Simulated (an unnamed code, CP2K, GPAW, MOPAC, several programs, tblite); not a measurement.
## Many methods on one cell: Na2S (Fm-3m)

A 3-atom cell of Na2S started from a crystallographic database, relaxed with r2SCAN in the unnamed code, was computed with several methods. The symmetry is Fm-3m (No. 225, cubic); a = 6.511 Å in the conventional setting, 23.00 Å³ an atom. Na has 4 S at 2.82 Å; S has 8 Na at 2.82 Å. No spin polarisation and no zero-point or thermal motion.

```cif
data_structure
_symmetry_space_group_name_H-M 'Fm-3m'
_symmetry_Int_Tables_number 225
_cell_length_a 6.5109
_cell_length_b 6.5109
_cell_length_c 6.5109
_cell_angle_alpha 90.000
_cell_angle_beta 90.000
_cell_angle_gamma 90.000
_cell_volume 276.00
loop_
_atom_site_label
_atom_site_type_symbol
_atom_site_symmetry_multiplicity
_atom_site_Wyckoff_symbol
_atom_site_fract_x
_atom_site_fract_y
_atom_site_fract_z
_atom_site_occupancy
Na1 Na 8 c 0.25000 0.75000 0.75000 1
S1 S 4 a 0.00000 0.00000 0.00000 1
```

Gaps and times are for a single point on this cell; volume and bulk modulus come from each method's own relaxation or energy curve at fixed shape. Times are rough, from shared hosts (Arm Neoverse V1), and each method has its own mesh and cell size. A dagger marks a closed or tiny gap in a crystal that DFT finds insulating: a failure of the method or a wrong SCF state. PM7 (MOPAC): levels, charges or heat of formation failed a check of plausibility, so no values are given. PM6 (MOPAC), PM7 (MOPAC), GFN1-xTB (tblite), GFN2-xTB (tblite) treat a cluster of cells at its zone centre, which samples few k points: where these miss a band edge, the gap comes out too large for that reason alone. Gaps from k meshes are read at a limited set of points (mesh, symmetry points, PBE's band edges), so each method's own least gap may be somewhat smaller. xTB and the PM methods were fitted mostly to molecules, and can miss a solid's gap by electronvolts. Minimal bases can be far off for gaps. GLLB-SC's gap includes the derivative discontinuity. d marks a direct gap, i an indirect one (no mark: not told apart), a dash a value that wasn't computed or didn't pass its checks.

| method | kind | gap (eV) | own volume (Å³/atom) | bulk modulus (GPa) | atoms computed | processor time |
| --- | --- | --- | --- | --- | --- | --- |
| light PBE (260 eV and a coarse mesh) | light plane-wave | 2.53 d | – | – | 3 | 0.68 s |
| PBE | semilocal | 2.53 d | 23.61 | 28 | 3 | 2.6 s |
| GFN1-xTB (tblite) | tight binding | 0.00† | 23.53 | 22 | 96 | – |
| r2SCAN | semilocal | 3.09 d | 23.00 | 31 | 3 | 6.3 s |
| PM7 (MOPAC) | semi-empirical | – | – | – | 96 | – |
| GFN2-xTB (tblite) | tight binding | 0.05† | – | – | 96 | – |
| PM6 (MOPAC) | semi-empirical | 8.30 | – | – | 96 | – |
| PBE/SZV (CP2K) | small basis | 0.17 d | – | – | 3 | – |
| GLLB-SC (GPAW) | model potential | 5.68 | – | – | 3 | – |
| PBE/DZVP (CP2K) | small basis | 2.47 d | – | – | 3 | – |
| PBE/single zeta (GPAW) | small basis | 2.39 d | – | – | 3 | – |

Against r2SCAN (3.09 eV) and with closed or daggered gaps left aside, the nearest gap at the points sampled is that of PBE (-0.56 eV) and the farthest that of PM6 (MOPAC) (+5.21 eV). r2SCAN is only a yardstick of convenience: semilocal gaps usually lie below measured ones, which GLLB-SC and hybrids aim to mend.

Volumes against r2SCAN's: PBE +2.7 %, GFN1-xTB (tblite) +2.3 %.
